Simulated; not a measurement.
CaB2H8, one structure, two calculations

Cell: a Materials Project structure (computed, not necessarily an observed phase).

Space group Fdd2 (No. 43); a = 7.6815, b = 13.1081, c = 8.7069 Å.

```csv
site,Wyckoff,site symmetry,x,y,z
Ca,8a,..2,0.7500,0.7500,0.7424
B,16b,1,0.7428,0.5290,0.7435
H7,16b,1,0.6173,0.5866,0.7334
H11,16b,1,0.3799,0.5739,0.2169
H15,16b,1,0.2342,0.4936,0.3740
H19,16b,1,0.7308,0.4578,0.6538
```

One atom of each set is listed; the run and its k-mesh use a cell of 22 atoms with edges of 7.87, 5.81, 7.60 Å.

First run. Computed with an electronic-structure code: DFT, PBE, plane waves and PAW, scalar-relativistic, 420 eV cutoff, Γ-centred 5×5×5 k-points, Fermi–Dirac smearing 0.02 eV.

```json
{"site": "Ca", "V_zz (10²¹ V/m²)": "-1.21", "η": "0.03"}
{"site": "B", "V_zz (10²¹ V/m²)": "0.23", "η": "0.45"}
{"site": "H7", "V_zz (10²¹ V/m²)": "1.69", "η": "0.17"}
{"site": "H11", "V_zz (10²¹ V/m²)": "1.69", "η": "0.09"}
{"site": "H15", "V_zz (10²¹ V/m²)": "1.77", "η": "0.15"}
{"site": "H19", "V_zz (10²¹ V/m²)": "1.80", "η": "0.15"}
```

Second run. The same atoms and settings, except that the functional is r2SCAN and the cutoff is 500 eV.

(1) Given the first result, estimate the second.

Results:

(1) 

```
site   V_zz     η  change of V_zz
  Ca  -1.25  0.04           -0.04
   B   0.22  0.60           -0.01
  H7   1.69  0.18            0.00
 H11   1.69  0.09            0.00
 H15   1.77  0.15            0.00
 H19   1.80  0.15            0.00
```

The largest change of V_zz is on Ca, from -1.21 to -1.25. In per cent, |V_zz| changes by +3 on Ca, 0 on H (all sites that start above 0.5).

The lattice is static: at room temperature BH₄ may turn and average the couplings of its hydrogen.

Cost: of two timed runs behind this (inputs of 22 atoms), the shorter took 22 s of wall time and the longer 53 s, on one thread of Intel Xeon Platinum 8488C (Sapphire Rapids). Launch command: `dft run input.yaml --threads 1 --pin off --max-ram 2560MiB --backend cpu --events-out ev --progress --plain --runs-dir out`. The hosts were shared with other jobs. The program was a development build.
